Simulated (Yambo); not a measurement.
AlAs in Yambo: convergence with bands in self energy

AlAs:

```xyz
2
Lattice="0.0000 2.8304 2.8304 2.8304 0.0000 2.8304 2.8304 2.8304 0.0000" Properties=species:S:1:pos:R:3 pbc="T T T"
As    4.2456    4.2456    4.2456
Al    0.0000    0.0000    0.0000
```

```yaml
Program: Yambo 5.3.0
Task: G0W0 quasiparticle levels
Functional: LDA
Potentials_or_basis: PseudoDojo 0.4.1 SR LDA standard
Cutoff: 1088 eV
Density_cutoff: 4354 eV
k_mesh: 4 × 4 × 4
Occupations: fixed
Spin: no spin polarisation
k_mesh_of_the_self-consistent_run: 8 × 8 × 8
Form_of_the_LDA: PW92
Random_integration_of_the_Coulomb_term: yes
Direction_of_the_field_or_of_q_to_0: x + y + z
Broadening: 0.1 eV
States_corrected: Γ and the k points of the band edges
Frequency_dependence_of_W: plasmon pole
Terminator_of_the_band_sum_in_the_self-energy: none
Quasiparticle_equation: linearised (Newton)
Imaginary_frequency_of_the_plasmon-pole_fit: 27.2114 eV
Bands_in_the_response: 129
Bands_in_the_self-energy: 14
Cutoff_of_the_response_matrix: 6 Ry
Cutoff_of_exchange_and_Vxc: 80 Ry
Bands_corrected_first_last: "[7, 10]"
```

These are the settings of the first run; the series varies bands in self energy, with any setting tied to it.

| bands in self energy | quasiparticle gap at the points computed (eV) |
| --- | --- |
| 14 | 2.058 |
| 19 | 2.075 |
| 29 | 2.155 |
| 49 | 2.262 |
| 89 | 2.322 |
| 129 | 2.336 |

Against the tightest run, the quasiparticle gap at the points computed stays within 0.05 eV from 89 on. The tightest run that finished is the yardstick and may itself not be fully converged.

Caveat, for the tightest run too: the k mesh is coarse (spacing up to 0.48 Å⁻¹), so the values aren't converged; the potentials hold a filled d shell without the s and p states of that shell, which can shift GW gaps by tenths of an eV, either way; this version prints the column dSc/dw multiplied by 27.2.

Time and hardware: 6 timed runs behind this (inputs of 2 atoms) took 7.5 s to 2.8 min of wall time each (median 14 s), on one thread of Arm Neoverse V1. The hosts were shared, so the times are rough. The ground-state runs before Yambo's aren't counted.
